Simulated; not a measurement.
# Zr2Au: the cost of one run

Program: an electronic-structure code. Level of theory: DFT PBE, scalar-relativistic, plane waves, PAW. These are calculated values, not measurements.

2 further runs of the same task are left out: 2 set aside as unsound or not needed.

## (1) Starting point

The structure is tetragonal, space group I4/mmm (No. 139). Conventional cell: a = 3.309 Å, b = 3.309 Å, c = 11.685 Å, α = 90.00°, β = 90.00°, γ = 90.00°. Around Zr (site symmetry 4mm) lie 4 Au at 3.00 Å and 8 Zr at 3.14 to 3.31 Å. Au (site symmetry 4/mmm) has 8 Zr at 3.00 Å and 4 Au at 3.31 Å as nearest neighbours.

As a file:

```cif
data_structure
_symmetry_space_group_name_H-M 'P 1'
_symmetry_Int_Tables_number 1
_cell_length_a 6.2934
_cell_length_b 6.2934
_cell_length_c 6.2934
_cell_angle_alpha 149.521
_cell_angle_beta 149.521
_cell_angle_gamma 43.645
_cell_volume 63.95
loop_
_atom_site_label
_atom_site_type_symbol
_atom_site_fract_x
_atom_site_fract_y
_atom_site_fract_z
_atom_site_occupancy
Zr1 Zr 0.33959 0.33959 0.00000 1
Zr2 Zr 0.66041 0.66041 0.00000 1
Au1 Au 0.00000 0.00000 0.00000 1
```

This cell was relaxed beforehand with the same method: volume 21.32 Å³/atom, gap on the mesh none (metal).

## (2) Bulk reference on the slab's mesh

input.yaml

```yaml
crystal:
  lattice:
    - [3.3085393866, 0.0, 0.0]
    - [0.0, 3.3085393866, 0.0]
    - [1.6542696933, -1.6542696933, 5.842435699]
  atoms:
    - { symbol: Zr, position: [0.66040803, 0.33959197, 0.6791839401] }
    - { symbol: Zr, position: [0.33959197, 0.66040803, 0.3208160599] }
    - { symbol: Au, position: [0.0, 0.0, 0.0] }
basis:
  ecutwfc: 420
kpoints:
  mp_grid: { grid: [10, 10, 6] }
hamiltonian:
  xc: pbe
scf:
  occupations: { method: gaussian, width: 0.1 }
output:
  forces: true
  stress: true
  eigenvalues: true
```

Run with:

```
$ dft run input.yaml --threads 2 --pin off --max-ram 5632MiB --backend cpu --events-out ev --progress --plain --runs-dir out
```

Q: Estimate wall time and peak memory on 2 threads of Arm Neoverse V2, shared host.

About 5 s, with a peak of 0.49 GiB.
